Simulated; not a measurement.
Input of a run:

input.yaml

```yaml
crystal:
  lattice:
    - [3.544, 0.0, 0.0]
    - [0.0, 3.544, 0.0]
    - [0.0, 0.0, 8.055]
  atoms:
    - { symbol: Zr, position: [0.5, 0.0, 0.7275] }
    - { symbol: Zr, position: [0.0, 0.5, 0.2725] }
    - { symbol: S, position: [0.5, 0.0, 0.378] }
    - { symbol: S, position: [0.0, 0.5, 0.622] }
    - { symbol: Si, position: [0.5, 0.5, 0.0] }
    - { symbol: Si, position: [0.0, 0.0, 0.0] }
hamiltonian:
  xc: pbe
  pseudopotentials: { kind: paw }
  dispersion: d3bj
kpoints:
  mp_grid: { grid: [8, 8, 4] }
scf:
  occupations: { method: fermi_dirac, width: 0.05 }
output:
  forces: true
  stress: true
  write_density: true
  write_potential: true
  elf: true
  volumetric_format: npy
relax:
  f_tol: 0.01
  max_steps: 40
  cell: { stress_tol: 0.05 }
```

Potentials or basis: built-in PAW.

Launch:

```bash
$ dft run input.yaml --threads 2 --pin off --max-ram 5632MiB --backend cpu --events-out ev --progress --plain --runs-dir out
```

Task: Predict the band gap on the k mesh.

Result: None (metal or under the smearing width).

Task: Predict the relaxed cell.

Result: a = 3.514 Å, b = 3.514 Å, c = 8.040 Å, α = 90.00°, β = 90.00°, γ = 90.00°.

Task: Estimate the space group after relaxing (to 0.05 Å).

Result: P4/nmm (No. 129).

Task: What does it give for the relaxed volume?

Result: 16.55 Å³/atom.

Final structure:
```cif
data_structure
_symmetry_space_group_name_H-M 'P 1'
_symmetry_Int_Tables_number 1
_cell_length_a 3.5141
_cell_length_b 3.5141
_cell_length_c 8.0403
_cell_angle_alpha 90.000
_cell_angle_beta 90.000
_cell_angle_gamma 90.000
_cell_volume 99.29
loop_
_atom_site_label
_atom_site_type_symbol
_atom_site_fract_x
_atom_site_fract_y
_atom_site_fract_z
_atom_site_occupancy
Zr1 Zr 0.50000 0.00000 0.73003 1
Zr2 Zr 0.00000 0.50000 0.26997 1
S1 S 0.50000 0.00000 0.37929 1
S2 S 0.00000 0.50000 0.62071 1
Si1 Si 0.50000 0.50000 0.00000 1
Si2 Si 0.00000 0.00000 0.00000 1
```

Caveat: pairwise dispersion overbinds metals, which lowers pressure and volume.

Time and hardware: the PBE+D3(BJ) cell relaxation behind this (6 atoms in its input) took 18 s of wall time on 2 threads of Intel Xeon 6975P-C (Granite Rapids), with a peak memory of 0.52 GiB. The host was shared, and the program was a development build.
